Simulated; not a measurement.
# Relaxing TlCl

Computed with an electronic-structure code, DFT PBE, scalar-relativistic, plane waves, PAW. Cutoff 420 eV, Γ-centred k mesh, Gaussian smearing, no spin polarisation in the final step.

The start is a database structure of TlCl, space group Fm-3m (No. 225).

```yaml
crystal:
  lattice:
    - [0.00000, 3.21955, 3.21955]
    - [3.21955, 0.00000, 3.21955]
    - [3.21955, 3.21955, 0.00000]
  atoms:
    - { symbol: Tl, position: [0.00000, 0.00000, 0.00000] }
    - { symbol: Cl, position: [0.50000, 0.50000, 0.50000] }
```

Steps on the 8×8×8 mesh (2 atoms). 4 of 4 steps are shown, and the free energy counts from the last. Trial steps that were taken back and renewals of the plane-wave basis can be among the rows.

```tsv
step	ΔF (meV/atom)	V (Å³/atom)	P (GPa)
1	3.8	33.37	0.87
2	0.7	34.24	0.33
3	0.2	34.79	0.03
4	0.0	34.79	0.03
```

A final relaxation ran on a 8×8×8 mesh. The relaxed crystal, Fm-3m (No. 225):

```
Tl Cl
1.0
     0.00000    3.26448    3.26448
     3.26448    0.00000    3.26448
     3.26448    3.26448    0.00000
Tl Cl
1 1
Cartesian
  0.0000 0.0000 0.0000
  3.2645 3.2645 3.2645
```

```
Volume per atom          : 34.79 Å³
Density                  : 5.72 g/cm³
Energy over the elements : -1.054 eV/atom
Gap on the 8×8×8 mesh    : 2.55 eV
```

Energies over the elements count from the elements' standard structures at the same level (Cl₂ as a molecule), with no empirical corrections.

The final run used a 8×8×8 mesh on its 2-atom cell and 0.02 eV smearing. Spin–orbit coupling is left out.

Symmetry constrained the relaxation, so the result can be a saddle point.

Cost: 2 runs of about 0.16 core-minutes in all, on Arm Neoverse V1 (shared hosts).